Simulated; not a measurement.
Input and command of a plane-wave DFT calculation:

```yaml
crystal:
  lattice:
    - [4.1329171149, 0.0, 0.0]
    - [0.0, 4.1329171149, 0.0]
    - [0.0, 0.0, 9.8465384244]
  atoms:
    - { symbol: "Y", position: [0.5, 0.0, 0.2545751985] }
    - { symbol: "Y", position: [0.0, 0.5, 0.7454248015] }
    - { symbol: Si, position: [0.0, 0.0, 0.5] }
    - { symbol: Si, position: [0.5, 0.5, 0.5] }
    - { symbol: Si, position: [0.5, 0.0, 0.8690368404] }
    - { symbol: Si, position: [0.0, 0.5, 0.1309631596] }
    - { symbol: Ir, position: [0.0, 0.0, 0.0] }
    - { symbol: Ir, position: [0.5, 0.5, 0.0] }
    - { symbol: Ir, position: [0.5, 0.0, 0.6281237337] }
    - { symbol: Ir, position: [0.0, 0.5, 0.3718762663] }
basis:
  ecutwfc: 420
kpoints:
  mp_grid: { grid: [10, 10, 4] }
  band_path:
    path:
      - [[0.0, 0.0, 0.0], [0.0, 0.5, 0.0], [0.5, 0.5, 0.0], [0.0, 0.0, 0.0], [0.0, 0.0, 0.5], [0.0, 0.5, 0.5], [0.5, 0.5, 0.5], [0.0, 0.0, 0.5]]
      - [[0.0, 0.5, 0.0], [0.0, 0.5, 0.5]]
      - [[0.5, 0.5, 0.0], [0.5, 0.5, 0.5]]
    npoints: 14
hamiltonian:
  xc: pbe
scf:
  occupations: { method: gaussian, width: 0.1 }
  n_extra_bands: 25
output:
  forces: true
  stress: true
  eigenvalues: true
  populations: true
  dos: { projected: true, de: 0.02, nscf_kmesh: { grid: [15, 15, 6] } }
  bader: true
  write_density: true
  write_potential: true
  elf: true
  volumetric_format: npy
```

```bash
dft run input.yaml --threads 2 --pin off --max-ram 5120MiB --backend cpu --events-out ev --progress --plain --runs-dir out
```

Processor: Arm Neoverse V1, 2 threads, on a host shared with other jobs.

Task: How long does it run, and how much memory does it take?

Result: About 2.8 min on 2 threads of Arm Neoverse V1, on a shared host, peak memory 1.3 GiB. It solves 78 bands at 63 k points (the mesh reduced by the symmetry that the task leaves, which can be less than the crystal's) with about 3289 plane waves, in 7 SCF iterations.
